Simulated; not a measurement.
Ti₂Pd under pressure

All numbers below come from DFT PBEsol, scalar-relativistic, plane waves, PAW. Settings: 420 eV cutoff, 20×20×20 k-mesh, Gaussian smearing of 0.10 eV, no spin polarisation.

The relaxed crystal:

```yaml
crystal:
  lattice:
    - [-1.54324, 1.54324, 4.89656]
    - [1.54324, -1.54324, 4.89656]
    - [1.54324, 1.54324, -4.89656]
  atoms:
    - { symbol: Ti, position: [0.33575, 0.33575, 0.00000] }
    - { symbol: Ti, position: [0.66425, 0.66425, 0.00000] }
    - { symbol: Pd, position: [0.00000, 0.00000, 0.00000] }
```

Cell and atoms are relaxed at each pressure within the symmetry of the start, at zero temperature, so transitions that lower the symmetry aren't seen. The k-mesh given is that at zero pressure and may differ at others. a, b and c are the lengths of the cell vectors above.

```
P (GPa) V (Å³/atom) V/V0  a (Å) b (Å) c (Å)
     -2        15.76  1.013  5.389  5.389  5.389
      0        15.55  1.000  5.361  5.361  5.361
      2        15.36  0.988  5.334  5.334  5.334
      5        15.09  0.970  5.297  5.297  5.297
     10        14.69  0.945  5.241  5.241  5.241
     20        14.02  0.902  5.146  5.146  5.146
     40        13.01  0.837  5.001  5.001  5.001
```

Problem. What bulk modulus and pressure derivative fit these points?

Solution. A third-order Birch–Murnaghan fit gives B0 = 156 GPa and B0' = 4.1.

Run times: 7 of the runs behind this (inputs of 3 atoms) took 65 to 77 s of wall time each (median 71 s), on one thread (processor not recorded). For example: PBEsol cell relaxation, 72 s. Launch command: `dft run input.yaml --threads 1 --pin off --max-ram 1331MiB --backend cpu --events-out ev --progress --plain --runs-dir out`. The program was a development build.
